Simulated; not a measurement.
## Si with phosphorus replacing Si: do the settings matter for the field gradients?

Cell: a supercell of Si (space group Ia-3) built from a COD entry, with all atoms left at the host's positions.

```xyz
48
Lattice="-3.3180 3.3180 9.9540 6.6360 -6.6360 0.0000 6.6360 6.6360 -6.6360" Properties=species:S:1:pos:R:3 pbc="T T T"
P     0.6656    0.6656    0.6656
Si    3.9836    3.9836   -2.6524
Si    3.9836   -2.6524    3.9836
Si    7.3016    0.6656    0.6656
Si    0.6656    0.6656    7.3016
Si    3.9836    3.9836    3.9836
Si    5.9704   -3.9836    0.6656
Si    9.2884   -0.6656   -2.6524
Si    2.6524   -0.6656    3.9836
Si    5.9704    2.6524    0.6656
Si   -0.6656    2.6524    7.3016
Si    2.6524    5.9704    3.9836
Si    0.6656   -0.6656    2.6524
Si    3.9836    2.6524   -0.6656
Si    3.9836   -3.9836    5.9704
Si    7.3016   -0.6656    2.6524
Si    0.6656   -0.6656    9.2884
Si    3.9836    2.6524    5.9704
Si    2.6524    0.6656   -0.6656
Si    5.9704    3.9836   -3.9836
Si    5.9704   -2.6524    2.6524
Si    9.2884    0.6656   -0.6656
Si    2.6524    0.6656    5.9704
Si    5.9704    3.9836    2.6524
Si    2.6524    2.6524    2.6524
Si    5.9704    5.9704   -0.6656
Si    5.9704   -0.6656    5.9704
Si    9.2884    2.6524    2.6524
Si    5.9704   -0.6656   -0.6656
Si    9.2884    2.6524   -3.9836
Si    7.3016   -2.6524   -0.6656
Si   10.6196    0.6656   -3.9836
Si    3.9836    0.6656    2.6524
Si    7.3016    3.9836   -0.6656
Si    0.6656    3.9836    5.9704
Si    3.9836    7.3016    2.6524
Si   -0.6656    0.6656    3.9836
Si    2.6524    3.9836    0.6656
Si    2.6524   -2.6524    7.3016
Si    5.9704    0.6656    3.9836
Si    2.6524   -2.6524    0.6656
Si    5.9704    0.6656   -2.6524
Si    3.9836   -0.6656    0.6656
Si    7.3016    2.6524   -2.6524
Si    0.6656    2.6524    3.9836
Si    3.9836    5.9704    0.6656
Si    3.9836   -0.6656    7.3016
Si    7.3016    2.6524    3.9836
```

Sites (sets of like atoms) are named by element and the number of their first atom in this list.

Reference run. Method: Kohn–Sham DFT, PBE, plane waves and PAW, scalar-relativistic, 420 eV cutoff, Γ-centred 3×3×2 k-points, Fermi–Dirac smearing 0.01 eV, cell charge +1.

(1) The input is changed as follows: `scf.mixing.preconditioner`: not typed → kerker; `hamiltonian.xc`: pbe → pbesol; `kpoints.mp_grid.shift`: not typed → [0.5, 0.5, 0.5]. What happens to V_zz (10²¹ V/m²) and η?

Answers

(1) 

| site | atom | V_zz reference | η reference | V_zz changed | η changed |
| --- | --- | --- | --- | --- | --- |
| P | 1 | -3.09 | 0.03 | -3.01 | 0.01 |
| Si13 | 13 | 4.71 | 0.45 | 4.64 | 0.44 |
| Si14 | 14 | -1.76 | 0.52 | -1.74 | 0.53 |
| Si15 | 15 | -1.42 | 0.06 | -1.36 | 0.08 |
| Si17 | 17 | -1.47 | 0.56 | -1.37 | 0.59 |
| Si19 | 19 | 4.75 | 0.42 | 4.64 | 0.42 |
| Si21 | 21 | -1.82 | 0.49 | -1.78 | 0.57 |
| Si26 | 26 | -1.44 | 0.13 | -1.35 | 0.18 |
| Si28 | 28 | 3.04 | 0.03 | 3.06 | 0.03 |
| Si29 | 29 | -1.23 | 0.20 | -1.09 | 0.18 |
| Si30 | 30 | -1.49 | 0.04 | -1.39 | 0.08 |
| Si35 | 35 | -1.26 | 0.02 | -1.26 | 0.09 |

The largest change of V_zz is on Si29, from -1.23 to -1.09. In per cent, |V_zz| changes by -2 on P, -2 to +1 on Si (all sites that start above 2). The table leaves out 36 of the 48 sites, with |V_zz| up to 4.67; their tensors move by 0.11 at most along any direction. The statements above cover all sites. The changed run opens a gap. SCF iterations: 7 and 7.

On the reference run: The run isn't spin-polarised, and a state with spin may lie lower. The defect repeats with the cell of 48 atoms, so it feels its images: sites between two images don't show the values beside a lone defect, and zeros or small values of η there can come from the images' arrangement. Si carries a gradient in the pure host already, so the values there aren't the defect's effect alone. A uniform background compensates the cell's charge. The defect cell has no gap above 0.1 eV on its mesh, so the values can hang on the smearing and the k-mesh. The neighbours have not yet relaxed around the defect (largest force 0.42 eV/Å), so a real crystal will differ.

Time and hardware: two timed runs behind this (inputs of 48 atoms) took 2.2 min of wall time each, on one thread of Intel Xeon Platinum 8559C (Emerald Rapids). Launch command: `dft run input.yaml --threads 1 --pin off --max-ram 3072MiB --backend cpu --events-out ev --progress --plain --runs-dir out`. The machines were shared with other jobs. The program was a development build.
